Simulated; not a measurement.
Runs of the program on Sb. The structure is hexagonal, space group P6_3/mmc (No. 194). Conventional cell: a = 3.355 Å, b = 3.355 Å, c = 5.470 Å, α = 90.00°, β = 90.00°, γ = 120.00°. Sb (site symmetry -6m2) has 12 Sb at 3.35 Å as nearest neighbours. This isn't the form of Sb at room conditions, which is rhombohedral.

| task | level | cell | k mesh | points for each segment of the path | mesh quality | gap on the mesh (eV) | pressure (GPa) | relaxed volume (Å³/atom) |
| --- | --- | --- | --- | --- | --- | --- | --- | --- |
| band structure | HSE06 | as given | 6 × 6 × 4 | 4 | coarse | none | - | - |
| band structure | LDA | as given | 9 × 9 × 5 | 14 | not flagged | none | -2.7 | - |
| relaxation of cell and atoms | PBEsol+D4 | relaxed | 9 × 9 × 5 | - | not flagged | none | 0.0 | (a) |
| relaxation of cell and atoms | BLYP+D4 | relaxed | 9 × 9 × 5 | - | not flagged | none | 0.0 | 27.33 |
| relaxation of cell and atoms | BLYP | relaxed | 9 × 9 × 5 | - | not flagged | none | 0.0 | (b) |
| band structure | PBEsol | as given | 9 × 9 × 5 | 14 | not flagged | none | -1.6 | - |
| density of states | PBEsol | as given | 8 × 8 × 4 | - | not flagged | none | -1.2 | - |

Alike in all rows: potentials or basis built-in PAW; no spin polarisation; cutoff (eV) 420; smearing fermi-dirac 0.05 eV.

Problem. Fill in the values left out.

Solution. (a) 25.22; (b) 33.14.

Caveats: some runs use coarse meshes; the PAW data sets come from PBE, with cores solved anew for the run's functional, which leaves a small shift of forces and pressure; the plane-wave basis is chosen anew once the cell has moved, so the energies of steps on either side of that aren't comparable (some runs); pairwise dispersion overbinds metals, which lowers pressure and volume (some runs); the potentials were made for another functional, which shifts forces and pressure (some runs); the volume moved by over 15 % (some runs); the density of states is complete only up to the lowest level of the last band computed (some runs).

A k mesh can miss the band edges, and the runs leave out spin-orbit coupling on Sb.

A gap of «none» marks a metal or a gap under the smearing width.

Not every run made on this cell is shown here.

Timing: 7 timed runs behind this (inputs of 2 atoms) needed 1.8 to 43 s of wall time each (median 5.3 s), on 2 threads of various AMD EPYC and Arm Neoverse processors, plus one NVIDIA H100 GPU for one of the runs. Among them: PBEsol band structure, 2.1 s on 2 threads; LDA band structure, 3.8 s on 2 threads; PBEsol+D4 cell relaxation, 5.3 s on 2 threads; BLYP+D4 cell relaxation, 8.6 s on 2 threads; BLYP cell relaxation, 22 s on 2 threads; HSE06 band structure, 43 s on one NVIDIA H100 GPU, with 2 threads. The times give a sense of scale, and aren't a controlled comparison. The hosts were shared, and the program was a development build.
